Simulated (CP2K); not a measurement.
# TaSe2 (P-3m1) in CP2K: a series of runs, part 2 of 2

CP2K 2026.2. Earlier steps stand in the parts before.

## (6) Single point, PBE

Contents of tase2_scf.inp:

```
&GLOBAL
  PROJECT tase2_scf
  RUN_TYPE ENERGY_FORCE
  PRINT_LEVEL LOW
&END GLOBAL
&FORCE_EVAL
  METHOD QS
  STRESS_TENSOR ANALYTICAL
  &DFT
    BASIS_SET_FILE_NAME BASIS_MOLOPT_UZH
    POTENTIAL_FILE_NAME POTENTIAL_UZH
    &MGRID
      CUTOFF 450
      REL_CUTOFF 60
      NGRIDS 5
    &END MGRID
    &QS
      METHOD GPW
      EPS_DEFAULT 1.0E-10
    &END QS
    &KPOINTS
      SCHEME MONKHORST-PACK 9 9 4
      GAMMA_CENTERED T
      SYMMETRY T
      SYMMETRY_BACKEND SPGLIB
    &END KPOINTS
    &SCF
      SCF_GUESS ATOMIC
      EPS_SCF 1.0E-6
      MAX_SCF 100
      ADDED_MOS 15
      CHOLESKY OFF
      EPS_EIGVAL 1.0E-7
      &DIAGONALIZATION ON
        ALGORITHM STANDARD
      &END DIAGONALIZATION
      &MIXING ON
        METHOD BROYDEN_MIXING
        ALPHA 0.4
        BETA 1.5
        NBUFFER 8
      &END MIXING
      &SMEAR ON
        METHOD GAUSSIAN
        SIGMA [eV] 0.025
      &END SMEAR
    &END SCF
    &XC
      &XC_FUNCTIONAL PBE
      &END XC_FUNCTIONAL
    &END XC
    &PRINT
      &KPOINTS ON
      &END KPOINTS
      &MULLIKEN ON
      &END MULLIKEN
      &MO ON
        ENERGIES T
        OCCUPATION_NUMBERS T
        &EACH
          QS_SCF 0
        &END EACH
        ADD_LAST NUMERIC
      &END MO
      &E_DENSITY_CUBE ON
        STRIDE 1
      &END E_DENSITY_CUBE
      &V_HARTREE_CUBE ON
        STRIDE 1
      &END V_HARTREE_CUBE
      &ELF_CUBE ON
        STRIDE 1
      &END ELF_CUBE
    &END PRINT
  &END DFT
  &SUBSYS
    &CELL
      A 3.5098476785 0.0000000000 0.0000000000
      B -1.7549238393 3.0396172530 0.0000000000
      C 0.0000000000 0.0000000000 6.5995988500
      PERIODIC XYZ
    &END CELL
    &COORD
      Ta  0.0000000000 0.0000000000 0.0000000000
      Se  -0.0000000002 2.0264115021 1.6275090555
      Se  1.7549238394 1.0132057509 4.9720897945
    &END COORD
    &KIND Ta
      BASIS_SET TZVP-MOLOPT-PBE-GTH-q13
      POTENTIAL GTH-PBE-q13
    &END KIND
    &KIND Se
      BASIS_SET TZVP-MOLOPT-PBE-GTH-q6
      POTENTIAL GTH-PBE-q6
    &END KIND
    &PRINT
      &ATOMIC_COORDINATES ON
      &END ATOMIC_COORDINATES
      &CELL ON
      &END CELL
    &END PRINT
  &END SUBSYS
  &PRINT
    &FORCES ON
    &END FORCES
    &STRESS_TENSOR ON
    &END STRESS_TENSOR
  &END PRINT
&END FORCE_EVAL
```

Potentials or basis: POTENTIAL_UZH Ta GTH-PBE-q13, Se GTH-PBE-q6; TZVP-MOLOPT-PBE-GTH basis.

The run is started by

```bash
$ OMP_NUM_THREADS=1 cp2k.psmp -i tase2_scf.inp -o tase2_scf.out
```

tase2_scf.out:

```text

 CP2K| version string:                                       CP2K version 2026.2
 CP2K| Input file name                                             tase2_scf.inp

 GLOBAL| Force Environment number                                              1
 GLOBAL| Basis set file name                                    BASIS_MOLOPT_UZH
 GLOBAL| Potential file name                                       POTENTIAL_UZH
 GLOBAL| MM Potential file name                                     MM_POTENTIAL
 GLOBAL| Coordinate file name                                      __STD_INPUT__
 GLOBAL| Method name                                                        CP2K
 GLOBAL| Project name                                                  tase2_scf
 GLOBAL| Run type                                                   ENERGY_FORCE
 GLOBAL| FFT library                                                       FFTW3
[... 6 lines left out ...]
 GLOBAL| Total number of message passing processes                             1
 GLOBAL| Number of threads for this process                                    1
 GLOBAL| CPU model name                                                  UNKNOWN

 CELL| Volume [angstrom^3]:                                            70.408438
 CELL| Vector a [angstrom]:       3.510     0.000     0.000   |a| =     3.509848
[... 674 lines left out ...]

               ----- ELF is computed on the real space grid -----

 ELF is written in Cube    file format to the file:

 tase2_scf-ELF_S1-1_0.cube

 ENERGY| Total FORCE_EVAL ( QS ) energy [hartree]            -77.122327584318668

 FORCES| Atomic forces [hartree/bohr]
 FORCES|   Atom     x               y               z               |f|
 FORCES|      1  6.93448628E-10  2.82875457E-10 -1.83715530E-08   1.83868119E-08
 FORCES|      2  2.60666712E-08 -8.85092567E-08  5.76635965E-03   5.76635965E-03
 FORCES|      3 -2.67612998E-08  8.82290732E-08 -5.76634125E-03   5.76634125E-03
 FORCES| Sum    -1.17996888E-12  2.69194469E-12  2.68603039E-11
 FORCES| Total atomic force                                       2.70206369E-11

 STRESS| Analytical stress tensor [bar]
 STRESS|                        x                   y                   z
 STRESS|      x        7.20213173765E+03   7.80363251713E-02   1.60233375562E-03
 STRESS|      y        7.80363251713E-02   7.20205120130E+03   7.76257980362E-02
 STRESS|      z        1.60233375562E-03   7.76257980362E-02   2.71756255421E+04
 STRESS| 1/3 Trace                                             1.38599361603E+04
 STRESS| Determinant                                           1.40960299940E+12

 STRESS| Eigenvectors and eigenvalues of the analytical stress tensor [bar]
 STRESS|                        1                   2                   3
 STRESS| Eigenvalues   7.20200365585E+03   7.20217928279E+03   2.71756255424E+04
 STRESS|      x          -0.520305083355      0.853980456589      0.000000080238
 STRESS|      y           0.853980456582      0.520305083350      0.000003886425
 STRESS|      z          -0.000003277183     -0.000002090649      0.999999999992
```

What came out:

```
Free energy            : -2098.6053 eV
Pressure               : 1.4 GPa
Largest force          : 0.297 eV/Å
Band gap on the k mesh : none (metal or under the smearing width)
Mulliken charges       : Ta -0.29; Se +0.15 e
```

Forces on the atoms (eV/Å):
```
Ta   0.000  0.000  0.000
Se   0.000  0.000  0.297
Se   0.000  0.000 -0.297
```

Caveat: Mulliken charges move with the basis; this functional lacks dispersion, which binds the layers, so the pressure and a relaxed spacing across them are unreliable; the basis of atomic orbitals isn't converged, which shifts pressures, moduli and gaps.

## (7) Summary

| smearing | NGRIDS | gap on the mesh (eV) | pressure (GPa) | largest force (eV/Å) |
| --- | --- | --- | --- | --- |
| gaussian 0.021 eV | 4 | none | 1.4 | 0.30 |
| gaussian 0.022 eV | 4 | none | 1.4 | 0.30 |
| gaussian 0.023 eV | 5 | none | 1.4 | 0.30 |
| gaussian 0.024 eV | 4 | none | 1.4 | 0.30 |
| gaussian 0.025 eV | 5 | none | 1.4 | 0.30 |

Alike in all rows: task single point; level PBE; potentials or basis POTENTIAL_UZH Ta GTH-PBE-q13, Se GTH-PBE-q6; TZVP-MOLOPT-PBE-GTH basis; no spin polarisation; cell as given; k mesh 9 × 9 × 4.

Caveats: this functional lacks dispersion, which binds the layers, so the pressure and a relaxed spacing across them are unreliable; the basis of atomic orbitals isn't converged, which shifts pressures, moduli and gaps.

Total energies depend on the potentials used, so only differences within one code and one set of settings carry meaning.
